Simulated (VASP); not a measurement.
# GaAs (P6_3mc) in VASP: further runs

One crystal, GaAs, is run at these levels: PBE+TS, PBE+MBD, PBEsol+D3, PBEsol+D3(BJ); tasks: relaxation of cell and atoms.

Program: VASP 6.6.1. These are calculated values, not measurements. Logs are shortened: lines on timing, memory, paths and dates and some standing lists are left out, and cuts for length are marked.

### Step 1. The crystal as given

It takes space group P6_3mc (No. 186, hexagonal). Conventional cell: a = 3.994 Å, b = 3.994 Å, c = 6.586 Å, α = 90.00°, β = 90.00°, γ = 120.00°. Around As (site symmetry 3m) lie 4 Ga at 2.45 to 2.46 Å. Ga (site symmetry 3m) is surrounded by 4 As at 2.45 to 2.46 Å.

Measurements of this composition are mostly on another form, of space group No. 216.

### Step 2. Relaxation of cell and atoms, PBE+TS

Input file INCAR:

```
SYSTEM = GaAs
PREC     = Accurate       ! precision mode
ENCUT    = 600            ! plane-wave cutoff, eV
EDIFF    = 1E-6           ! SCF threshold, eV
ISMEAR   = -1             ! smearing method
SIGMA    = 0.05           ! smearing width, eV
LREAL    = .False.        ! projectors in reciprocal space
LASPH    = .True.         ! aspherical terms in the spheres
NELM     = 100            ! most SCF steps
ALGO     = Normal         ! electronic algorithm
ISIF     = 3              ! what is computed and relaxed
LWAVE    = .False.        ! write WAVECAR
LCHARG   = .False.        ! write CHGCAR
GGA      = PE             ! functional
IVDW     = 2              ! dispersion correction
IBRION   = 2              ! ionic algorithm
NSW      = 40             ! ionic steps
EDIFFG   = -0.01          ! ionic threshold
```

Input file KPOINTS:

```
regular mesh
0
Gamma
  8 8 4
  0 0 0
```

Input file POSCAR:

```
GaAs
1.0
    3.9935904432      0.0000000000      0.0000000000
   -1.9967952216      3.4585507761      0.0000000000
    0.0000000000      0.0000000000      6.5861091900
As Ga
2 2
Direct
    0.6666666667      0.3333333333      0.8740159000
    0.3333333333      0.6666666667      0.3740159000
    0.6666666667      0.3333333333      0.4999841000
    0.3333333333      0.6666666667      0.9999841000
```

Potentials or basis: VASP PAW PBE potentials, release 64 (As, Ga_d).

Run with:

```sh
> cat potpaw_PBE.64/As/POTCAR potpaw_PBE.64/Ga_d/POTCAR > POTCAR
> mpirun -np 1 vasp_std > vasp.out
```

OUTCAR:

```text
SYSTEM = GaAs
   PREC = Accurate
   ENCUT = 600
   EDIFF = 1E-6
   ISMEAR = -1
   LREAL = .False.
   LASPH = .True.
   NELM = 100
   ISIF = 3
   GGA = PE
   IVDW = 2
   IBRION = 2
   NSW = 40
   EDIFFG = -0.01
  IVDW =   2

 ion  position               nearest neighbor table
   1  0.667  0.333  0.874-   4 2.45   4 2.45   4 2.45   3 2.46
   2  0.333  0.667  0.374-   3 2.45   3 2.45   3 2.45   4 2.46
   3  0.667  0.333  0.500-   2 2.45   2 2.45   2 2.45   1 2.46
   4  0.333  0.667  1.000-   1 2.45   1 2.45   1 2.45   2 2.46

  LATTYP: Found a hexagonal cell.
 ALAT       =     3.9935904432
 C/A-ratio  =     1.6491699096

  Lattice vectors:

 A1 = (   3.9935904432,   0.0000000000,   0.0000000000)
 A2 = (  -1.9967952216,   3.4585507761,   0.0000000000)
 A3 = (   0.0000000000,   0.0000000000,   6.5861091900)

Analysis of symmetry for initial positions (statically):
=====================================================================
 Subroutine PRICEL returns:
 Original cell was already a primitive cell.

 Routine SETGRP: Setting up the symmetry group for a
 hexagonal supercell.

 Subroutine GETGRP returns: Found 12 space group operations
 (whereof  6 operations were pure point group operations)
 out of a pool of 24 trial point group operations.

The static configuration has the point symmetry C_3v.
 The point group associated with its full space group is C_6v.

Analysis of symmetry for dynamics (positions and initial velocities):
=====================================================================
 Subroutine PRICEL returns:
 Original cell was already a primitive cell.

 Routine SETGRP: Setting up the symmetry group for a
 hexagonal supercell.

 Subroutine GETGRP returns: Found 12 space group operations
 (whereof  6 operations were pure point group operations)
 out of a pool of 24 trial point group operations.

The dynamic configuration has the point symmetry C_3v.
 The point group associated with its full space group is C_6v.

 Subroutine INISYM returns: Found 12 space group operations
 (whereof  6 operations are pure point group operations),
 and found     1 'primitive' translations

----------------------------------------------------------------------------------------

                                     Primitive cell

  volume of cell :      90.9676

  direct lattice vectors                    reciprocal lattice vectors
     3.993590443  0.000000000  0.000000000     0.250401240  0.144569223  0.000000000
    -1.996795222  3.458550776  0.000000000     0.000000000  0.289138447  0.000000000
     0.000000000  0.000000000  6.586109190     0.000000000  0.000000000  0.151834713

  length of vectors
     3.993590443  3.993590443  6.586109190     0.289138447  0.289138447  0.151834713

  position of ions in fractional coordinates (direct lattice)
     0.666666667  0.333333333  0.874015900
     0.333333333  0.666666667  0.374015900
     0.666666667  0.333333333  0.499984100
     0.333333333  0.666666667  0.999984100

  ion indices of the primitive-cell ions
   primitive index   ion index
                 1           1
                 2           2
                 3           3
                 4           4

----------------------------------------------------------------------------------------

 KPOINTS: regular mesh

Automatic generation of k-mesh.
 Grid dimensions read from file:
 generate k-points for:    8    8    4

 Generating k-lattice:

  Cartesian coordinates                     Fractional coordinates (reciprocal lattice)
     0.031300155  0.018071153  0.000000000     0.125000000  0.000000000  0.000000000
     0.000000000  0.036142306  0.000000000     0.000000000  0.125000000  0.000000000
     0.000000000  0.000000000  0.037958678     0.000000000  0.000000000  0.250000000

  Length of vectors
     0.036142306  0.036142306  0.037958678

  Shift w.r.t. Gamma in fractional coordinates (k-lattice)
     0.000000000  0.000000000  0.000000000

 Subroutine IBZKPT returns following result:
 ===========================================

 Found     30 irreducible k-points:

[... 41 lines left out ...]
  volume/ion in A,a.u.               =      22.74       153.47
  Fermi-wavevector in a.u.,A,eV,Ry     =   1.201933  2.271323 19.655549  1.444642
  Thomas-Fermi vector in A             =   2.337728
   LORBIT       =      0    0 simple, 1 ext, 2 COOP (PROOUT), +10 PAW based schemes
   GGA     = PE    functional components
   LHFCALC =     F    Hartree Fock is set to
   AEXX    =    0.0000 exact exchange contribution
   IVDW    =     2    specifies the selected vdW correction
   LEPSILON=     F    determine dielectric tensor
   LRPA    =     F    only Hartree local field effects (RPA)
 conjugate gradient relaxation of ions
 non-spin polarized calculation
  energy-cutoff  :      600.00
  volume of cell :       90.97
 maximum number of plane-waves:      3062
 NGX is ok and might be reduce to    32
   NGX = 15   NGY = 15   NGZ = 27

--------------------------------------- Ionic step        1  -------------------------------------------

 number of electron      35.9999993 magnetization

 Free energy of the ion-electron system (eV)
  ---------------------------------------------------
  ext. energy  EPLUGINS =         0.00000000
  ---------------------------------------------------
  free energy    TOTEN  =       -16.46418078 eV

  energy without entropy =      -16.46412148  energy(sigma->0) =      -16.46415113

------------------------ aborting loop because EDIFF is reached ----------------------------------------

  Tkatchenko/Scheffler method for vdW energy calculation

  Number of pair interactions contributing to vdW energy:   57398

  Edisp (eV):   -1.27613

  FORCE on cell =-STRESS in cart. coord.  units (eV):
  Direction    XX          YY          ZZ          XY          YZ          ZX
  --------------------------------------------------------------------------------------
  -------------------------------------------------------------------------------------
  Total       1.09015     1.09015     1.33175     0.00000     0.00000     0.00000
  in kB      19.20032    19.20032    23.45553     0.00000     0.00000     0.00000
  external pressure =       20.62 kB  Pullay stress =        0.00 kB
[... 199 lines left out ...]
  energy  without entropy=      -17.7580308660  energy(sigma->0) =      -17.75820153

--------------------------------------- Ionic step        6  -------------------------------------------

 number of electron      35.9999990 magnetization

 Free energy of the ion-electron system (eV)
  ---------------------------------------------------
  ext. energy  EPLUGINS =         0.00000000
  ---------------------------------------------------
  free energy    TOTEN  =       -16.49520134 eV

  energy without entropy =      -16.49485477  energy(sigma->0) =      -16.49502806

 E-fermi :   3.8507     XC(G=0):  -9.4230

 val. band max:        3.7104289229   @ k =   0.0000   0.0000   0.0000
 cond. band min:       3.9487878623   @ k =   0.0000   0.0000   0.0000
 fundamental gap:      0.2383589394
 Fermi energy:         3.8507215742

 k-point     1 :       0.0000    0.0000    0.0000
  band No.  band energies     occupation
      1     -11.2177      2.00000
      2     -11.1511      2.00000
      3     -11.1477      2.00000
      4     -11.1477      2.00000
      5     -11.1365      2.00000
      6     -11.1365      2.00000
[... 574 lines left out ...]
      6     -11.1237      2.00000
[... 14 lines left out ...]
     21       7.0011      0.00000
     22       7.0011      0.00000

 [... further k-points ...]

------------------------ aborting loop because EDIFF is reached ----------------------------------------

  Hirshfeld charges:
            ion         q(e)
   ------------------------------
      1     As      -0.12193228
      2     As      -0.12193228
      3     Ga       0.12193228
      4     Ga       0.12193228

  Tkatchenko/Scheffler method for vdW energy calculation

  Number of pair interactions contributing to vdW energy:   55886

  Edisp (eV):   -1.26320

  FORCE on cell =-STRESS in cart. coord.  units (eV):
  Direction    XX          YY          ZZ          XY          YZ          ZX
  --------------------------------------------------------------------------------------
  -------------------------------------------------------------------------------------
  Total      -0.00111    -0.00111     0.02069     0.00000     0.00000     0.00000
  in kB      -0.01893    -0.01893     0.35403     0.00000     0.00000     0.00000
  external pressure =        0.11 kB  Pullay stress =        0.00 kB
[... 19 lines left out ...]
  FREE ENERGIE OF THE ION-ELECTRON SYSTEM (eV)
  ---------------------------------------------------
  free  energy   TOTEN  =       -17.7584061308 eV

  energy  without entropy=      -17.7580595617  energy(sigma->0) =      -17.75823285

 reached required accuracy - stopping structural energy minimisation
```

It took 3.5 min on 1 thread of Intel Xeon Platinum 8488C (Sapphire Rapids), shared host; peak memory 0.27 GiB.

Results:

```yaml
Free_energy: -17.7584 eV
Relaxed_volume: 23.41 Å³/atom
Relaxed_cell: a = 4.028 Å, b = 4.028 Å, c = 6.665 Å, α = 90.00°, β = 90.00°, γ = 120.00°
Space_group_after_relaxing_to_0.05_Å: P6_3mc (No. 186)
Energy_gained_by_relaxing: 4.5 meV/atom
Ionic_steps: 6
Pressure_after_relaxing: 0.0 GPa
Largest_force_after_relaxing: 0.006 eV/Å
Band_gap_on_the_k_mesh: 0.24 eV, direct
Hirshfeld_charges: As -0.12; Ga +0.12 e
Dispersion_energy_per_atom: -0.316 eV
```

Forces on the atoms (eV/Å):
```
As   0.000  0.000 -0.006
As   0.000  0.000 -0.006
Ga   0.000  0.000  0.006
Ga   0.000  0.000  0.006
```

Step by step:
```csv
step,energy change (eV),largest force (eV/Å),pressure (GPa),volume (Å³)
1,0.0000,0.0580,2.06,90.97
2,-0.0150,0.0098,-0.84,94.88
3,-0.0179,0.0246,-0.05,93.73
4,-0.0179,0.0251,0.03,93.67
5,-0.0181,0.0123,0.01,93.65
6,-0.0181,0.0062,0.01,93.64
```

Final structure:
```
CELL_PARAMETERS angstrom
4.02775 0.00000 0.00000
-2.01388 3.48814 0.00000
0.00000 0.00000 6.66537
ATOMIC_POSITIONS crystal
As 0.66667 0.33333 0.87347
As 0.33333 0.66667 0.37347
Ga 0.66667 0.33333 0.50053
Ga 0.33333 0.66667 0.00053
```

Levels at points of the mesh, in eV from the valence-band top:
| k point | band 16 | band 17 | band 18 | band 19 | band 20 | band 21 |
| --- | --- | --- | --- | --- | --- | --- |
| (0.00, 0.00, 0.00) | -0.23 | 0.00 | 0.00 | 0.24 | 0.67 | 3.48 |
| (0.50, 0.00, 0.00) | -2.61 | -2.34 | -1.18 | 1.36 | 2.18 | 3.74 |
| (0.00, 0.00, 0.50) | -0.68 | -0.68 | -0.68 | 1.37 | 1.37 | 4.28 |
| (0.50, 0.00, 0.50) | -2.17 | -2.01 | -2.01 | 1.24 | 1.24 | 2.93 |

[end of part 1 of 2]
